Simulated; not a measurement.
Computed with an electronic-structure code, not measured. Plane-wave DFT: an element X is put into a periodic supercell of the crystal below and the atoms relax. X is one of the candidates, and is told by the neutral defect's formation energy over the elements (uncorrected), its moments where the run had spin, and its relaxed neighbours, eight at most.

```
cell
1.0
    -2.5131    2.5131    3.6859
     2.5131   -2.5131    3.6859
     2.5131    2.5131   -3.6859
Si O
2 4
Direct
  0.0000 0.0000 0.0000
  0.7500 0.2500 0.5000
  0.3750 0.2175 0.3425
  0.9675 0.6250 0.8425
  0.7825 0.1250 0.1575
  0.8750 0.0325 0.6575
```

host atoms in supercell: 24
functional: PBE
wave cutoff: 420 eV
k mesh: 2, 2, 2
k shift: 0.5, 0.5, 0.5 mesh steps
gaussian smearing: 0.02 eV
start displacement: 0 angstrom
electrons started on: no chosen atoms
candidate elements: C, P, Se, Br, Pb, Bi
found formation energy: 5.847 eV
found moment change of cell: 1 muB
found absolute moment of cell: 1.05 muB
found largest move from host sites: 0.125 angstrom
found added atom moment: 0.13 muB

```csv
supercell vector,supercell times a (host cell vectors),supercell times b (host cell vectors),supercell times c (host cell vectors)
A,1,-1,0
B,1,1,2
C,-1,-1,0
```

```
change element  change kind  change place a (host cell vectors)  change place b (host cell vectors)  change place c (host cell vectors)
             X        on Si                                   0                                  -1                                   0
```

```csv
found neighbour element,found neighbour distance (angstrom)
O,1.674
O,1.674
O,1.674
O,1.674
```

Task: Which element is X?

Result: P.

Caveats: the atoms kept the symmetry of the start, so a distorted state could lie lower; the supercell is small.

Run times: 5 timed runs behind this needed 0.98 to 25 s of wall time each (median 6.4 s), on 8 threads of Arm Neoverse V2. Among them: PBE single point (24 atoms), 0.98 s; PBE cell relaxation (6 atoms), 6.4 s; PBE relaxation (24 atoms), 15 s; PBE phonon run, 25 s. Launch command: `dft run input.yaml --threads 8 --pin off --max-ram 16384MiB --backend cpu --events-out ev --progress --plain --runs-dir out`. The times give a sense of scale, and aren't a controlled comparison. The machines were shared, and the program was a development build.
